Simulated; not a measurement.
Relaxing AlGaN$_{2}$

Computed with an electronic-structure code, DFT PBEsol, scalar-relativistic, plane waves, PAW. Settings: 420 eV cutoff, 12×12×6 k-mesh, Gaussian smearing of 0.02 eV, no spin polarisation.

What was changed: biaxial strain in the a-b plane, c and atoms relaxed: -4.0 %.

Command:

```bash
dft run input.yaml --threads 1 --pin off --max-ram 2560MiB --backend cpu --events-out ev --progress --plain --runs-dir out
```

Input:

```yaml
crystal:
  lattice:
    - [3.0208097291, 0.0, 0.0]
    - [-1.5104048646, 2.6160979654, 0.0]
    - [0.0, 0.0, 5.2186807558]
  atoms:
    - { symbol: Al, position: [0.0, 0.0, 0.997095128] }
    - { symbol: Ga, position: [0.6666666667, 0.3333333333, 0.4942489147] }
    - { symbol: "N", position: [0.6666666667, 0.3333333333, 0.1151511586] }
    - { symbol: "N", position: [0.0, 0.0, 0.6299048086] }
basis:
  ecutwfc: 420
kpoints:
  mp_grid: { grid: [12, 12, 6] }
hamiltonian:
  xc: pbesol
scf:
  occupations: { method: gaussian, width: 0.02 }
output:
  forces: true
  stress: true
  eigenvalues: true
relax:
  adjacent_minimum: "off"
  f_tol: 0.008
  max_steps: 40
  cell: { stress_tol: 0.015, fix: [a, b, gamma] }
```

F is the free energy. Steps run on the plane waves of an earlier cell, but the last one, and at times one on the way, on a freshly chosen basis, so a repeated geometry can differ a little in energy. The held parts of the cell keep their stress, so P needn't end at zero.

Steps:

| step | F − F(1) (eV) | largest force component (eV/Å) | V (Å³/atom) | P (GPa) |
| --- | --- | --- | --- | --- |
| 1 | 0.0000 | 0.475 | 10.310 | 13.48 |
| 2 | -0.0076 | 0.347 | 10.289 | 13.75 |
| 3 | -0.0153 | 0.079 | 10.274 | 13.61 |
| 4 | -0.0154 | 0.034 | 10.274 | 13.65 |
| 5 | -0.0155 | 0.001 | 10.274 | 13.65 |
| 6 | -0.0150 | 0.001 | 10.274 | 13.63 |
| 7 | -0.0150 | 0.000 | 10.273 | 13.65 |
| 8 | -0.0150 | 0.000 | 10.273 | 13.65 |

Relaxed structure:

```
CELL_PARAMETERS angstrom
3.02081 0.00000 0.00000
-1.51040 2.61610 0.00000
0.00000 0.00000 5.19989
ATOMIC_POSITIONS crystal
Al 0.00000 0.00000 0.99458
Ga 0.66667 0.33333 0.49107
N 0.66667 0.33333 0.11790
N 0.00000 0.00000 0.63285
```

It takes space group P3m1 (No. 156, trigonal). Conventional cell: a = 3.021 Å, b = 3.021 Å, c = 5.200 Å, α = 90.00°, β = 90.00°, γ = 120.00°. Al (site symmetry 3m) is surrounded by 4 N at 1.86 to 1.88 Å. Around Ga (site symmetry 3m) lie 4 N at 1.89 to 1.94 Å. N (site symmetry 3m) is surrounded by 3 Al at 1.86 Å and 1 Ga at 1.94 Å. N (site symmetry 3m) is surrounded by 1 Al at 1.88 Å and 3 Ga at 1.89 Å.

The run converged. It took 54 s on 1 thread of Intel(R) Xeon(R) Platinum 8488C (Sapphire Rapids), with other jobs on the host, peak memory 0.46 GiB.